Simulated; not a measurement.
**What moves the field gradients of HfPbS₃?**

Cell of run 1: a structure deposited in the COD, atoms as given.

Space group Pnma (No. 62); a = 8.9880, b = 3.7390, c = 13.9240 Å.

```
site  Wyckoff  site symmetry       x       y       z
  Hf       4c            .m.  0.1661  0.2500  0.0506
  Pb       4c            .m.  0.5151  0.2500  0.8259
  S9       4c            .m.  0.2731  0.2500  0.2154
 S13       4c            .m.  0.0130  0.2500  0.8948
 S17       4c            .m.  0.1683  0.2500  0.4902
```

One atom of each set is listed.

Relaxed positions (PBE, cell held):

Hf (0.1660, 0.2500, 0.0502)
Pb (0.5131, 0.2500, 0.8260)
S9 (0.2716, 0.2500, 0.2159)
S13 (0.0128, 0.2500, 0.8944)
S17 (0.1678, 0.2500, 0.4895)

All runs are DFT with the program (plane waves and PAW, scalar-relativistic unless spin–orbit coupling is named, Γ-centred meshes, Fermi–Dirac smearing where given) in this cell.

Run 1: PBE, atoms as given; 420 eV, 3×8×2 k-points, smearing 0.02 eV.
Run 2: PBE, atoms relaxed; 420 eV, 3×8×2 k-points, smearing 0.02 eV.
Run 3: r2SCAN, at the relaxed atoms; 500 eV, 3×8×2 k-points, smearing 0.02 eV.

```json
{"run": "1", "Pb V_zz (η)": "17.17 (0.83)", "S9 V_zz (η)": "-6.31 (0.58)", "S17 V_zz (η)": "2.82 (0.35)"}
{"run": "2", "Pb V_zz (η)": "?", "S9 V_zz (η)": "?", "S17 V_zz (η)": "?"}
{"run": "3", "Pb V_zz (η)": "17.20 (0.90)", "S9 V_zz (η)": "-5.72 (0.75)", "S17 V_zz (η)": "2.31 (0.51)"}
```

V_zz in 10²¹ V/m²; 3 of the 5 sets of like atoms are followed.

(1) Estimate the row of run 2.

## Answers

(1) Pb: 15.93 (0.86); S9: -6.20 (0.69); S17: 2.67 (0.37). It lies nearest to run 1, from whose tensors on these sites it differs by 1.24 at most (largest principal value of the difference, on Pb). Taken one at a time, the functional (r2SCAN with its higher cutoff) moves the tensors on these sites by up to 1.81 (largest principal value of the change, on Pb), the positions of the atoms (as given or relaxed) by 1.24 (Pb).

Leaving out spin–orbit coupling shifts gradients on Pb by a few per cent, and by more where contributions nearly cancel.

Cost: 3 timed runs behind this (inputs of 20 atoms) needed 2.5 to 6.5 min of wall time each, on one thread of Intel Xeon Platinum 8259CL (Skylake/Cascade Lake). Launch command: `dft run input.yaml --threads 1 --pin off --max-ram 3072MiB --backend cpu --events-out ev --progress --plain --runs-dir out`. The hosts were shared, and the program was a development build.
